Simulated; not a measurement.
## Structure search for FePt

These are results of an electronic-structure code, DFT PBE, scalar-relativistic, plane waves, PAW, not measurements. All cells share a 420 eV cutoff and Γ-centred k meshes spaced at most about 0.3 Å⁻¹ (about 0.25 or finer for metals, 2π included). Spin is collinear in cells that carry moments; the others ran without spin or lost their moments.

Energies over the elements count from the elements' standard structures at the same level, with no fitted energy shifts.

Temperature and zero-point effects are left out. Only the structures computed here compete, so a lower one can exist. For metals, differences of a few meV/atom aren't resolved. Spin–orbit coupling, which can matter for Pt, is left out. A magnetic state wasn't ruled out in cells without spin, among them F-43m. The magnetic state reached may not be the lowest.

Invented guesses and database cells were relaxed alike, and ends that match in structure, energy and magnetic state were merged. ΔE counts from the first row. Coordination counts all near atoms (those within 1.25 times the shortest distance at each site; a plus sign parts nearer from farther groups). The ends were matched against large subsets of the Crystallography Open Database and the Materials Project, so a missing match doesn't prove that a structure is unreported.

| # | reached from | type and space group | atoms | Å³/atom | coordination | ΔE (meV/atom) | gap on mesh (eV) | moments | in databases | checks |
| --- | --- | --- | --- | --- | --- | --- | --- | --- | --- | --- |
| 1 | a cell as deposited in COD | CuAu (L1_0), P4/mmm (No. 123) | 2 | 14.0 | Fe 12, Pt 12 | 0 | 0.00 | parallel, 3.0 μB | COD | no imaginary mode at Γ (other wave vectors untested) |
| 2 | a known structure type | CuPt (L1_1), R-3m (No. 166) | 2 | 14.1 | Fe 12, Pt 12 | 113 | 0.00 | parallel, 2.9 μB | - | - |
| 3 | Fe and Pt ordered on hcp sites | P-6m2 (No. 187) | 2 | 14.1 | Fe 12, Pt 12 | 121 | 0.00 | parallel, 2.9 μB | no match | - |
| 4 | caesium chloride type (Pm-3m) | caesium chloride, Pm-3m (No. 221) | 2 | 14.3 | Fe 8+6, Pt 8+6 | 172 | 0.00 | parallel, 3.1 μB | - | - |
| 5 | zinc blende type (F-43m) | zinc blende, F-43m (No. 216) | 2 | 18.9 | Fe 4, Pt 4 | 1262 | 0.00 | none | no match | - |

The lowest: Space group P4/mmm (No. 123), tetragonal, a = 2.729 Å, c = 3.766 Å. Fe is surrounded by 8 Pt at 2.70 Å and 4 Fe at 2.73 Å; around Pt lie 8 Fe at 2.70 Å and 4 Pt at 2.73 Å. Its energy over the elements is −0.23 eV/atom. It is a structure that the Crystallography Open Database (COD) lists.

```
CELL_PARAMETERS angstrom
2.72882 0.00000 0.00000
0.00000 2.72882 0.00000
0.00000 0.00000 3.76638
ATOMIC_POSITIONS crystal
Fe 0.50000 0.50000 0.50000
Pt 0.00000 0.00000 0.00000
```

The second: Space group R-3m (No. 166), trigonal, a = 2.731 Å, c = 13.129 Å. Around Fe lie 6 Pt at 2.70 Å and 6 Fe at 2.73 Å; around Pt lie 6 Fe at 2.70 Å and 6 Pt at 2.73 Å. Counting all near atoms, the first and the second both have Fe 12, Pt 12. Shaken at random and relaxed again, row 1 came back. Cells without such a test can be saddle points.

```
CELL_PARAMETERS angstrom
1.36543 0.78833 4.37619
-1.36543 0.78833 4.37619
0.00000 -1.57666 4.37619
ATOMIC_POSITIONS crystal
Fe 0.00000 0.00000 0.00000
Pt 0.50000 0.50000 0.50000
```

Some structure types and database cells were kept out of the candidates from the start, so a known form may be missing.
